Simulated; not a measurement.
**ZnS: stiffness from a series of strains**

```
CELL_PARAMETERS angstrom
0.00000 2.70465 2.70465
2.70465 0.00000 2.70465
2.70465 2.70465 0.00000
ATOMIC_POSITIONS crystal
Zn 0.00000 0.00000 0.00000
S 0.75000 0.75000 0.75000
```

Atom numbers follow the list: Zn1, S2.

The conventional cell has a = 5.409 Å, b = 5.409 Å, c = 5.409 Å, α = 90.00°, β = 90.00°, γ = 90.00°. Zn (atom 1) is surrounded by 4 S at 2.34 Å. S (atom 2) has 4 Zn at 2.34 Å as nearest neighbours.

The cell is COD entry 9000107, as deposited and not checked against the literature; nothing was relaxed.

Theory: DFT, PBEsol, all-electron LAPW, scalar-relativistic.

The runs use a Γ-centred 8×8×8 k mesh, Fermi–Dirac smearing of 0.01 eV, basis error target 0.25 meV/atom, no spin polarisation.

The strain is applied along the Cartesian axes of the cell as listed (the other components stay zero). Fractional coordinates are held (clamped ions).

σ is the change of stress from the unstrained cell, whose pressure is -2.17 GPa (positive in compression); in σ tension is positive, so slopes are stress–strain coefficients at that pressure.

Only quantities that a quadratic follows smoothly over the whole series are listed; rougher ones are left out.

```
    εzz  σzz (GPa)  σxx (GPa)
-0.0300      -3.04      -1.83
-0.0200      -2.00      -1.17
 0.0000       0.00       0.00
 0.0100       0.97       0.53
 0.0200       1.91       1.02
 0.0300       2.83       1.47
```

Fit the series and read off the stiffness at zero strain.

Least-squares fits y = p0 + p1 x + p2 x² to the rows give σzz (GPa): p1 = 97.8, p2 = -120; σxx (GPa): p1 = 54.9, p2 = -200. So C11 = 98 GPa and C12 = 55 GPa, which gives B = (C11 + 2 C12)/3 = 69 GPa.

One run, at εzz = -0.0100, is withheld. Predict its row.

The fits give -0.99, -0.57; the run gave -0.99, -0.57.

Time and hardware: 7 timed runs behind this (inputs of 2 atoms) took 25 to 28 s of wall time each (median 25 s), on one thread of Arm Neoverse V1 or Arm Neoverse V2. Launch command: `dft run input.yaml --threads 1 --pin off --max-ram 3072MiB --backend cpu --events-out ev --progress --plain --runs-dir out`. The hosts were shared with other jobs. The program was a development build.
